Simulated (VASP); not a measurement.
# GeSe (Fm-3m) in VASP: further runs, part 2 of 3

VASP 6.6.1. The steps go on from the part before.

**3. Single point, PBE+D3(BJ)**

INCAR

```
  PREC = Accurate
  ENCUT = 520
  EDIFF = 1E-6
  ISMEAR = 0
  SIGMA = 0.01
  LREAL = F
  LASPH = T
  NELM = 100
  ALGO = Normal
  ISIF = 2
  LWAVE = F
  LCHARG = F
  GGA = PE
  IVDW = 12
  NBANDS = 17
```

KPOINTS

```
Automatic mesh
0
Gamma
  12 12 12
```

POSCAR

```
GeSe
1.0
    0.0000000000      2.7925484023      2.7925484023
    2.7925484023      0.0000000000      2.7925484023
    2.7925484023      2.7925484023      0.0000000000
Ge Se
1 1
Direct
    0.0000000000      0.0000000000      0.0000000000
    0.5000000000      0.5000000000      0.5000000000
```

Potentials or basis: VASP PAW PBE potentials, release 64 (Ge_d, Se).

The run is started by

```sh
$ cat potpaw_PBE.64/Ge_d/POTCAR potpaw_PBE.64/Se/POTCAR > POTCAR
$ mpirun -np 1 vasp_std > vasp.out
```

OUTCAR:

```text
PREC = Accurate
   ENCUT = 520
   EDIFF = 1E-6
   ISMEAR = 0
   LREAL = F
   LASPH = T
   NELM = 100
   ISIF = 2
   GGA = PE
   IVDW = 12
 IVDW          = 12

 ion  position               nearest neighbor table
   1  0.000  0.000  0.000-   2 2.79   2 2.79   2 2.79   2 2.79   2 2.79   2 2.79
   2  0.500  0.500  0.500-   1 2.79   1 2.79   1 2.79   1 2.79   1 2.79   1 2.79

  LATTYP: Found a face centered cubic cell.
 ALAT       =     5.5850968046

  Lattice vectors:

 A1 = (   0.0000000000,   2.7925484023,   2.7925484023)
 A2 = (   2.7925484023,   0.0000000000,   2.7925484023)
 A3 = (   2.7925484023,   2.7925484023,   0.0000000000)

Analysis of symmetry for initial positions (statically):
=====================================================================
 Subroutine PRICEL returns:
 Original cell was already a primitive cell.

 Routine SETGRP: Setting up the symmetry group for a
 face centered cubic supercell.

 Subroutine GETGRP returns: Found 48 space group operations
 (whereof 48 operations were pure point group operations)
 out of a pool of 48 trial point group operations.

The static configuration has the point symmetry O_h .

Analysis of symmetry for dynamics (positions and initial velocities):
=====================================================================
 Subroutine PRICEL returns:
 Original cell was already a primitive cell.

 Routine SETGRP: Setting up the symmetry group for a
 face centered cubic supercell.

 Subroutine GETGRP returns: Found 48 space group operations
 (whereof 48 operations were pure point group operations)
 out of a pool of 48 trial point group operations.

The dynamic configuration has the point symmetry O_h .

 Subroutine INISYM returns: Found 48 space group operations
 (whereof 48 operations are pure point group operations),
 and found     1 'primitive' translations

----------------------------------------------------------------------------------------

                                     Primitive cell

  volume of cell :      43.5544

  direct lattice vectors                    reciprocal lattice vectors
     0.000000000  2.792548402  2.792548402    -0.179047926  0.179047926  0.179047926
     2.792548402  0.000000000  2.792548402     0.179047926 -0.179047926  0.179047926
     2.792548402  2.792548402  0.000000000     0.179047926  0.179047926 -0.179047926

  length of vectors
     3.949259824  3.949259824  3.949259824     0.310120105  0.310120105  0.310120105

  position of ions in fractional coordinates (direct lattice)
     0.000000000  0.000000000  0.000000000
     0.500000000  0.500000000  0.500000000

  ion indices of the primitive-cell ions
   primitive index   ion index
                 1           1
                 2           2

----------------------------------------------------------------------------------------

 KPOINTS: Automatic mesh

Automatic generation of k-mesh.
 Grid dimensions read from file:
 generate k-points for:   12   12   12

 Generating k-lattice:

  Cartesian coordinates                     Fractional coordinates (reciprocal lattice)
    -0.014920661  0.014920661  0.014920661     0.083333333  0.000000000  0.000000000
     0.014920661 -0.014920661  0.014920661     0.000000000  0.083333333  0.000000000
     0.014920661  0.014920661 -0.014920661     0.000000000  0.000000000  0.083333333

  Length of vectors
     0.025843342  0.025843342  0.025843342

  Shift w.r.t. Gamma in fractional coordinates (k-lattice)
     0.000000000  0.000000000  0.000000000

 Subroutine IBZKPT returns following result:
 ===========================================

 Found     72 irreducible k-points:

 Following reciprocal coordinates:
            Coordinates               Weight
  0.000000  0.000000  0.000000      1.000000
  0.083333  0.000000  0.000000      8.000000
  0.166667  0.000000  0.000000      8.000000
  0.250000  0.000000  0.000000      8.000000
  0.333333  0.000000  0.000000      8.000000
  0.416667  0.000000  0.000000      8.000000
[... 16 lines left out ...]
  0.500000  0.166667  0.000000     24.000000
 -0.416667  0.166667  0.000000     24.000000
 [... further k-points ...]
   k-points           NKPTS =     72   k-points in BZ     NKDIM =     72   number of bands    NBANDS=     17
   number of dos      NEDOS =    301   number of ions     NIONS =      2
   total plane-waves  NPLWV =  27000
   dimension x,y,z NGX =    30 NGY =   30 NGZ =   30
   dimension x,y,z NGXF=    60 NGYF=   60 NGZF=   60
   ions per type =               1   1
   NGX,Y,Z   is equivalent  to a cutoff of  12.63, 12.63, 12.63 a.u.
   NGXF,Y,Z  is equivalent  to a cutoff of  25.26, 25.26, 25.26 a.u.
 SYSTEM =  unknown system
   PREC   = accura    normal or accurate (medium, high low for compatibility)
   ISTART =      0    job   : 0-new  1-cont  2-samecut
   ICHARG =      2    charge: 1-file 2-atom 10-const
   ISPIN  =      1    spin polarized calculation?
   LNONCOLLINEAR =      F non collinear calculations
   LSORBIT =      F    spin-orbit coupling
   LASPH  =      T    aspherical Exc in radial PAW
   ENCUT  =  520.0 eV  38.22 Ry    6.18 a.u.   7.34  7.34  7.34*2*pi/ulx,y,z
   NELM   =    100;   NELMIN=  2; NELMDL= -5     # of ELM steps
   EDIFF  = 0.1E-05   stopping-criterion for ELM
   LREAL  =      F    real-space projection
   EDIFFG = 0.1E-04   stopping-criterion for IOM
   NSW    =      0    number of steps for IOM
   IBRION =     -1    ionic relax: 0-MD 1-quasi-New 2-CG
   NFREE  =      0    steps in history (QN), initial steepest desc. (CG)
   ISIF   =      2    stress and relaxation
   ISYM   =      2    0-nonsym 1-usesym 2-fastsym
   POTIM  = 0.5000    time-step for ionic-motion
   TEBEG  =    0.0;   TEEND  =   0.0 temperature during run
   PSTRESS=    0.0 pullay stress
   NELECT =      20.0000    total number of electrons
   NUPDOWN=      -1.0000    fix difference up-down
   EMIN   =  10.00;   EMAX   =-10.00  energy-range for DOS
   EFERMI =   0.00;   METHOD = LEGACY
   ISMEAR =     0;   SIGMA  =   0.01  broadening in eV -4-tet -1-fermi 0-gaus
   EFERMI_NEDOS =   21; number of points for ismear=-14 and -15
   IALGO  =     38    algorithm
   IMIX   =      4    mixing-type and parameters
     AMIX     =   0.40;   BMIX     =  1.00
     AMIX_MAG =   1.60;   BMIX_MAG =  1.00
  volume/ion in A,a.u.               =      21.78       146.96
  Fermi-wavevector in a.u.,A,eV,Ry     =   1.263012  2.386746 21.704002  1.595199
  Thomas-Fermi vector in A             =   2.396391
   LORBIT       =      0    0 simple, 1 ext, 2 COOP (PROOUT), +10 PAW based schemes
   GGA     = PE    functional components
   LHFCALC =     F    Hartree Fock is set to
   AEXX    =    0.0000 exact exchange contribution
   IVDW    =    12    specifies the selected vdW correction
   LEPSILON=     F    determine dielectric tensor
   LRPA    =     F    only Hartree local field effects (RPA)
 non-spin polarized calculation
 Gauss-broadening in eV      SIGMA  =   0.01
  energy-cutoff  :      520.00
  volume of cell :       43.55
 maximum number of plane-waves:      1211
 NGX is ok and might be reduce to    30
   NGX = 15   NGY = 15   NGZ = 15

 number of electron      20.0000010 magnetization

 Free energy of the ion-electron system (eV)
  ---------------------------------------------------
  ext. energy  EPLUGINS =         0.00000000
  ---------------------------------------------------
  free energy    TOTEN  =        -8.43219398 eV

  energy without entropy =       -8.43219398  energy(sigma->0) =       -8.43219398

 E-fermi :   5.5412     XC(G=0): -10.2255

 val. band max:        5.4664145873   @ k =   0.5000   0.0000   0.0000
 cond. band min:       5.6621567257   @ k =   0.5000   0.0000   0.0000
 fundamental gap:      0.1957421384
 Fermi energy:         5.5411814789

 k-point     1 :       0.0000    0.0000    0.0000
  band No.  band energies     occupation
      1     -19.7068      2.00000
      2     -19.7068      2.00000
      3     -19.7035      2.00000
      4     -19.7035      2.00000
      5     -19.7035      2.00000
      6      -9.6184      2.00000
[... 9 lines left out ...]
     16      11.3965      0.00000
     17      13.8195      0.00000
[... 441 lines left out ...]
 k-point    24 :      -0.4167    0.1667    0.0000
  band No.  band energies     occupation
      1     -19.7111      2.00000
      2     -19.7087      2.00000
      3     -19.7017      2.00000
      4     -19.6993      2.00000
      5     -19.6983      2.00000
      6      -7.9769      2.00000
[... 9 lines left out ...]
     16      15.4662      0.00000
     17      18.4711      0.00000

 [... further k-points ...]

------------------------ aborting loop because EDIFF is reached ----------------------------------------

 Edisp (eV)   -0.70655

 E8    (eV) :    -0.3028

  FORCE on cell =-STRESS in cart. coord.  units (eV):
  Direction    XX          YY          ZZ          XY          YZ          ZX
  --------------------------------------------------------------------------------------
  -------------------------------------------------------------------------------------
  Total      -0.00614    -0.00614    -0.00614    -0.00000     0.00000     0.00000
  in kB      -0.22603    -0.22603    -0.22603    -0.00000     0.00000     0.00000
  external pressure =       -0.23 kB  Pullay stress =        0.00 kB

 VOLUME and BASIS-vectors are now :
 -----------------------------------------------------------------------------
  energy-cutoff  :      520.00
  volume of cell :       43.55
      direct lattice vectors                 reciprocal lattice vectors
     0.000000000  2.792548402  2.792548402    -0.179047926  0.179047926  0.179047926
     2.792548402  0.000000000  2.792548402     0.179047926 -0.179047926  0.179047926
     2.792548402  2.792548402  0.000000000     0.179047926  0.179047926 -0.179047926

 POSITION                                       TOTAL-FORCE (eV/Angst)
 -----------------------------------------------------------------------------------
      0.00000      0.00000      0.00000         0.000000      0.000000      0.000000
      2.79255      2.79255      2.79255        -0.000000     -0.000000     -0.000000
 -----------------------------------------------------------------------------------
    total drift:                               -0.000000      0.000000      0.000000

  FREE ENERGIE OF THE ION-ELECTRON SYSTEM (eV)
  ---------------------------------------------------
  free  energy   TOTEN  =        -9.1387416434 eV

  energy  without entropy=       -9.1387416434  energy(sigma->0) =       -9.13874164
```

OSZICAR:

```text
N       E                     dE             d eps       ncg     rms          rms(c)
DAV:   1     0.117931052898E+03    0.11793E+03   -0.10081E+04  2668   0.245E+03
DAV:   2     0.589670204130E+01   -0.11203E+03   -0.10768E+03  2680   0.453E+02
DAV:   3    -0.815567397436E+01   -0.14052E+02   -0.13931E+02  2883   0.101E+02
DAV:   4    -0.850944772998E+01   -0.35377E+00   -0.35352E+00  3051   0.160E+01
DAV:   5    -0.851372235870E+01   -0.42746E-02   -0.42742E-02  3034   0.209E+00    0.318E+00
DAV:   6    -0.842886025916E+01    0.84862E-01   -0.21653E-01  3629   0.302E+00    0.192E+00
DAV:   7    -0.843035793021E+01   -0.14977E-02   -0.41571E-02  2803   0.101E+00    0.880E-01
DAV:   8    -0.843223705996E+01   -0.18791E-02   -0.52639E-03  3225   0.839E-01    0.101E-01
DAV:   9    -0.843216079514E+01    0.76265E-04   -0.70667E-04  3417   0.352E-01    0.355E-02
DAV:  10    -0.843219241196E+01   -0.31617E-04   -0.88745E-05  2925   0.635E-02    0.109E-02
DAV:  11    -0.843219398323E+01   -0.15713E-05   -0.20564E-05  3486   0.636E-02    0.251E-03
DAV:  12    -0.843219397875E+01    0.44820E-08   -0.12085E-06  2427   0.103E-02
   1 F= -.91387416E+01 E0= -.91387416E+01  d E =-.689441E-29
```

stdout:

```text
POSCAR found type information on POSCAR GeSe
 POSCAR found :  2 types and       2 ions
 scaLAPACK will be used
 LDA part: xc-table for (Slater+PW92), standard interpolation
 POSCAR, INCAR and KPOINTS ok, starting setup
 FFT: planning ... GRIDC
 FFT: planning ... GRID_SOFT
 FFT: planning ... GRID
 WAVECAR not read
 entering main loop
```

Run time: 24 s. Hardware: 1 thread of Intel Xeon 6975P-C (Granite Rapids), shared host; peak memory 0.21 GiB.

What came out:

```yaml
Free_energy: -9.1387 eV
Pressure: 0.0 GPa
Band_gap_on_the_k_mesh: 0.20 eV, direct
Dispersion_energy_per_atom: -0.353 eV
```

A k mesh can miss the band edges.

[end of part 2 of 3]
